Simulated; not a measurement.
# Vibrational response of MgRh at 8 GPa

These are results of an electronic-structure code, DFT PBEsol, scalar-relativistic, plane waves, PAW, not measurements. Settings: 420 eV plane-wave cutoff, Γ-centred 14×14×14 mesh, Fermi-Dirac smearing of 0.15 eV. No spin polarisation. Phonons by linear response, acoustic sum rule imposed.

The cell, relaxed at 8 GPa:
```yaml
crystal:
  lattice:
    - [3.02828, 0.00000, 0.00000]
    - [0.00000, 3.02828, 0.00000]
    - [0.00000, 0.00000, 3.02828]
  atoms:
    - { symbol: Mg, position: [0.00000, 0.00000, 0.00000] }
    - { symbol: Rh, position: [0.50000, 0.50000, 0.50000] }
```

In a metal, frequencies and elastic constants depend on the k mesh and the smearing, soft modes and shear constants most. Other phases may be more stable at this pressure.

Optical modes at Γ; i marks an imaginary frequency:
```tsv
frequency (cm⁻¹)	degeneracy
313	3
```

All 3 optical modes at Γ are real: no displacement of atoms at fixed cell lowers the energy to second order. Strains and modes at other wave vectors aren't tested by this run.

Cost: 1 run of about 0.5 core-minutes, on Arm Neoverse V2 (shared hosts).